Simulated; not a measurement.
# Point defect: Si on an Al site in AlP

These are results of DFT PBE, scalar-relativistic, plane waves, PAW, not measurements. Run with 420 eV cutoff, 2×2×2 k-mesh, shifted by half a step, Gaussian smearing of 0.01 eV, collinear spin in charge 0 alone.

Host crystal, relaxed:

```
Al P
1.0
     0.00000    2.75367    2.75367
     2.75367    0.00000    2.75367
     2.75367    2.75367    0.00000
Al P
1 1
Cartesian
  0.0000 0.0000 0.0000
  4.1305 4.1305 4.1305
```

Supercell of 32 atoms, rows in host cell vectors: -1 -1 3; -1 -1 -1; 3 -1 -1. Atoms relax at the host's cell from a start displaced at random by 0.05 Å near the defect, so other minima may exist. The cell is small, so energies carry finite-size errors of tenths of an eV. The host's Kohn–Sham gap is 1.63 eV. Atoms are taken from and returned to the elements' standard states. Charged cells are corrected for image charges with the computed static dielectric tensor (mean 10.4) and aligned with the host's potential at far atoms (alignment terms reach 0.13 eV; the program doubts the alignment in some charges, where it is up to 0.13 eV). No band-filling term is added, and the Fermi level counts from the host's valence band top.

Defect: Si on an Al site at (0.000, 0.000, 0.000) of the host cell.

**Question.** What is the formation energy of the neutral defect?

**Answer.** 1.81 eV.

**Question.** Does the neutral defect carry a moment, and how do its surroundings relax?

**Answer.** It changes the cell's moment by 0.50 μB (a fraction, from partly filled bands). The nearest neighbours before are 4 P at 2.38 Å; after relaxation the atoms near the site are 4 P at 2.31 Å; the largest move is 0.08 Å.

**Question.** Charges +1, 0, -1 were computed. Which is stable where in the gap?

**Answer.** Among the charges computed the stable one is +1 at the valence band top and stays so across the gap. In charge 0, -1 the extra carrier would gain by moving to a band edge of the host, so it isn't bound in the gap. In charge 0 the cell has partly filled bands: a level of the defect may be part filled, the carrier may sit in the host's bands, or levels may cross between the k points, so transitions that involve it are doubtful. Levels between neighbouring charges: (+1/0) 1.70 eV, (0/-1) 2.10 eV.

Cost: 7 of the runs behind this needed 1.4 to 44 s of wall time each (median 5.6 s), on 1 to 4 threads of AMD EPYC 9R45 (Zen 5) or Arm Neoverse V1 (where recorded). For example: PBE single point, 3.9 s on 4 threads; PBE relaxation (3 runs), 15 to 44 s each on 4 threads. Launch command of the longest: `dft run input.yaml --threads 4 --pin off --max-ram 10240MiB --backend cpu --events-out ev --progress --plain --runs-dir out`. The times give a sense of scale, and aren't a controlled comparison. Some machines were shared, and the program was a development build.
